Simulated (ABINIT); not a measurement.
# CrN (P-6m2) in ABINIT: single point with PBEsol

Aim: the single point of CrN with PBEsol.

All numbers are computed with ABINIT 10.8.3 (patched build); they aren't measurements. Logs are shortened: lines on timing, memory, paths and dates and some standing lists are left out, and cuts for length are marked. The log counts tension as positive stress, the text compression.

### Step 1. The crystal as given

Symmetry: P-6m2, No. 187, hexagonal system. Conventional cell: a = 2.672 Å, b = 2.672 Å, c = 2.579 Å, α = 90.00°, β = 90.00°, γ = 120.00°. Cr (site symmetry -6m2) has 6 N at 2.01 Å as nearest neighbours. Around N (site symmetry -6m2) lie 6 Cr at 2.01 Å.

The cell comes from a database or a generator and needn't be the stable form of this composition.

### Step 2. Single point, PBEsol, collinear spin, ferromagnetic start

Input file run.abi:

```
# Pseudopotentials
pp_dirpath "./"
pseudos "Cr.upf, N.upf"

# Structure
acell 3*1.0
rprim
     5.0489431749     0.0000000000     0.0000000000
    -2.5244715875     4.3725130518     0.0000000000
     0.0000000000     0.0000000000     4.8734961122
ntypat 2
znucl 24 7
natom 2
typat 1 2
xred
     0.6666666667     0.3333333333     0.5000000000
     0.3333333333     0.6666666667     0.0000000000

# Plane-wave basis
ecut 1170.089609 eV

# k points
kptopt 1
ngkpt 8 8 8
nshiftk 1
shiftk 0.0 0.0 0.0

# Exchange and correlation
ixc -116133

# Bands and occupations
nband 15
occopt 3
tsmear 0.00183747

# Spin
nsppol 2
spinat
     0.0000000000     0.0000000000     3.0000000000
     0.0000000000     0.0000000000     0.0000000000

# SCF cycle
nstep 100
tolvrs 1.0e-10

# Output
iomode 3
prtwf 0
prtden 0
prteig 0
prtebands 0
```

Potentials or basis: PseudoDojo NC SR PBEsol v0.4.1 standard.

Started as:

```console
> mpirun --bind-to none -np 4 abinit run.abi > log 2>&1
```

run.abo:

```text
.Version 10.8.3 of ABINIT
 Symmetries : space group P-6 m 2 (#187); Bravais hP (primitive hexag.)
================================================================================
 Values of the parameters that define the memory need of the present run
     intxc =       0    ionmov =       0      iscf =       7    lmnmax =       6
     lnmax =       6     mgfft =      30  mpssoang =       3    mqgrid =    3001
     natom =       2  nloc_mem =       1    nspden =       2   nspinor =       1
    nsppol =       2      nsym =      12    n1xccc =    2501    ntypat =       2
    occopt =       3   xclevel =       2
       mpw =        1462          nfft =       27000          nkpt =          50
================================================================================
================================================================================

--------------------------------------------------------------------------------
------------- Echo of variables that govern the present computation ------------
--------------------------------------------------------------------------------
 -outvars: echo values of preprocessed input variables --------
            acell      1.0000000000E+00  1.0000000000E+00  1.0000000000E+00 Bohr
              amu      5.19961000E+01  1.40067400E+01
             ecut      4.30000000E+01 Hartree
              ixc     -116133
         kptrlatt        8    0    0      0    8    0      0    0    8
          kptrlen      3.89879689E+01
            natom           2
            nband          15
            ngfft          30      30      30
             nkpt          50
           nspden           2
           nsppol           2
            nstep         100
             nsym          12
           ntypat           2
           occopt           3
           prtden           0
        prtebands           0
           prteig           0
            prtwf           0
            rprim      5.0489431749E+00  0.0000000000E+00  0.0000000000E+00
                      -2.5244715875E+00  4.3725130518E+00  0.0000000000E+00
                       0.0000000000E+00  0.0000000000E+00  4.8734961122E+00
          spgroup         187
           spinat      0.0000000000E+00  0.0000000000E+00  3.0000000000E+00
                       0.0000000000E+00  0.0000000000E+00  0.0000000000E+00
           tolvrs      1.00000000E-10
           tsmear      1.83747000E-03 Hartree
            typat      1  2
           xangst      1.3358928329E+00  7.7127808653E-01  1.2894715391E+00
                       1.1594976713E-10  1.5425561731E+00  0.0000000000E+00
            xcart      2.5244715877E+00  1.4575043505E+00  2.4367480561E+00
                       2.1911330424E-10  2.9150087011E+00  0.0000000000E+00
             xred      6.6666666670E-01  3.3333333330E-01  5.0000000000E-01
                       3.3333333337E-01  6.6666666663E-01  0.0000000000E+00
            znucl       24.00000    7.00000

[... 117 lines left out ...]
       0.333333333367      0.666666666633      0.000000000000
 rms dE/dt=  5.1140E-24; max dE/dt=  8.8233E-24; dE/dt below (all hartree)
    1       0.000000000000     -0.000000000000      0.000000000000
    2       0.000000000000      0.000000000000      0.000000000000

 cartesian coordinates (angstrom) at end:
    1      1.33589283286914     0.77127808652912     1.28947153912551
    2      0.00000000011595     1.54255617313538     0.00000000000000

 cartesian forces (hartree/bohr) at end:
    1     -0.00000000000000     0.00000000000000    -0.00000000000000
    2      0.00000000000000    -0.00000000000000    -0.00000000000000
 frms,max,avg= 6.2212661E-25 8.7377294E-25   0.000E+00  0.000E+00  0.000E+00 h/b

 cartesian forces (eV/Angstrom) at end:
    1     -0.00000000000000     0.00000000000000    -0.00000000000000
    2      0.00000000000000    -0.00000000000000    -0.00000000000000
 frms,max,avg= 3.1991036E-23 4.4931211E-23   0.000E+00  0.000E+00  0.000E+00 e/A
 length scales=  1.000000000000  1.000000000000  1.000000000000 bohr
              =  0.529177210544  0.529177210544  0.529177210544 angstroms
 Fermi (or HOMO) energy (hartree) =   0.51870   Average Vxc (hartree)=  -0.53350
 Magnetization (Bohr magneton)=  1.05912132E-06
 Total spin up =  9.49999947E+00   Total spin down =  9.50000053E+00
 Eigenvalues (hartree) for nkpt=  50  k points, SPIN UP:
 kpt#   1, nband= 15, wtk=  0.00195, kpt=  0.0000  0.0000  0.0000 (reduced coord)
  -2.14733   -1.09755   -1.08732   -1.08732   -0.17176    0.34522    0.34522    0.36391
   0.42119    0.52839    0.52839    0.60400    0.60400    0.73367    1.08526
      occupation numbers for kpt#   1
   1.00000    1.00000    1.00000    1.00000    1.00000    1.00000    1.00000    1.00000
   1.00000    0.00511    0.00511    0.00000    0.00000    0.00000    0.00000
 prteigrs : prtvol=0 or 1, do not print more k-points.

 Eigenvalues (hartree) for nkpt=  50  k points, SPIN DOWN:
 kpt#   1, nband= 15, wtk=  0.00195, kpt=  0.0000  0.0000  0.0000 (reduced coord)
  -2.14733   -1.09755   -1.08732   -1.08732   -0.17176    0.34522    0.34522    0.36391
   0.42119    0.52839    0.52839    0.60400    0.60400    0.73367    1.08526
      occupation numbers for kpt#   1
   1.00000    1.00000    1.00000    1.00000    1.00000    1.00000    1.00000    1.00000
   1.00000    0.00511    0.00511    0.00000    0.00000    0.00000    0.00000
 prteigrs : prtvol=0 or 1, do not print more k-points.

--- !EnergyTerms
iteration_state     : {dtset: 1, }
comment             : Components of total free energy in Hartree
kinetic             :  4.54402415747265E+01
hartree             :  1.91596721008810E+01
xc                  : -1.61246091959309E+01
Ewald energy        : -7.68499292569425E+01
psp_core            :  3.97659089004827E+00
local_psp           : -6.74860361904038E+01
non_local_psp       : -7.40781183102097E+00
internal            : -9.92918819086424E+01
'-kT*entropy'       : -4.17419269986166E-04
total_energy        : -9.92922993279123E+01
total_energy_eV     : -2.70188110826338E+03
band_energy         : -7.93033518929621E+00
...

 Cartesian components of stress tensor (hartree/bohr^3)
  sigma(1 1)=  2.94079337E-04  sigma(3 2)=  0.00000000E+00
  sigma(2 2)=  2.94079336E-04  sigma(3 1)=  0.00000000E+00
  sigma(3 3)=  2.07532821E-04  sigma(2 1)=  4.26010020E-13

-Cartesian components of stress tensor (GPa)         [Pressure= -7.8034E+00 GPa]
- sigma(1 1)=  8.65211282E+00  sigma(3 2)=  0.00000000E+00
- sigma(2 2)=  8.65211278E+00  sigma(3 1)=  0.00000000E+00
- sigma(3 3)=  6.10582641E+00  sigma(2 1)=  1.25336475E-08

== END DATASET(S) ==============================================================
================================================================================

 -outvars: echo values of variables after computation  --------
            acell      1.0000000000E+00  1.0000000000E+00  1.0000000000E+00 Bohr
           etotal     -9.9292299328E+01
            fcart     -8.7377294234E-25  6.3059130431E-25 -0.0000000000E+00
                       8.7377294234E-25 -6.3059130431E-25 -0.0000000000E+00
            rprim      5.0489431749E+00  0.0000000000E+00  0.0000000000E+00
                      -2.5244715875E+00  4.3725130518E+00  0.0000000000E+00
                       0.0000000000E+00  0.0000000000E+00  4.8734961122E+00
           strten      2.9407933734E-04  2.9407933611E-04  2.0753282137E-04
                       0.0000000000E+00  0.0000000000E+00  4.2601002037E-13
           xangst      1.3358928329E+00  7.7127808653E-01  1.2894715391E+00
                       1.1594976713E-10  1.5425561731E+00  0.0000000000E+00
             xred      6.6666666670E-01  3.3333333330E-01  5.0000000000E-01
                       3.3333333337E-01  6.6666666663E-01  0.0000000000E+00
 Calculation completed.
```

It took 17 s on 4 MPI ranks of Intel Xeon 6975P-C (Granite Rapids), shared host; peak memory 0.28 GiB.

What came out:

| Quantity | Value |
| --- | --- |
| Free energy | -2701.8811 eV |
| Pressure | -7.8 GPa |
| Band gap on the k mesh | none (metal or under the smearing width) |
| Net moment | 0.00 μB per cell |
| Valence electrons inside the program's atomic spheres | Cr 11.95; N 5.32 |

Stress tensor (GPa, compression positive):
```
-8.65  0.00  0.00
 0.00 -8.65  0.00
 0.00  0.00 -6.11
```

Levels at points of the mesh, in eV from the Fermi level:
Spin up:
```
           k point  band 5  band 6  band 7  band 8  band 9  band 10  band 11  band 12  band 13  band 14
(0.00, 0.00, 0.00)  -18.79   -4.72   -4.72   -4.21   -2.65     0.26     0.26     2.32     2.32     5.85
(0.50, 0.00, 0.00)  -16.12   -9.14   -5.05   -3.75   -3.35    -0.12     1.14     1.27     3.28     9.15
(0.00, 0.00, 0.50)  -16.27   -9.71   -3.86   -3.86   -1.52    -1.52     0.73     1.73     1.73    10.43
(0.50, 0.00, 0.50)  -15.68   -7.89   -7.23   -5.90   -1.29     0.97     1.26     2.25     4.10     8.57
```
Spin down:
```
           k point  band 7  band 8  band 9  band 10  band 11  band 12
(0.00, 0.00, 0.00)   -4.72   -4.21   -2.65     0.26     0.26     2.32
(0.50, 0.00, 0.00)   -5.05   -3.75   -3.35    -0.12     1.14     1.27
(0.00, 0.00, 0.50)   -3.86   -3.86   -1.52    -1.52     0.73     1.73
(0.50, 0.00, 0.50)   -7.23   -5.90   -1.29     0.97     1.26     2.25
```

Caveat: the starting moments collapsed, and a magnetic state may lie lower.
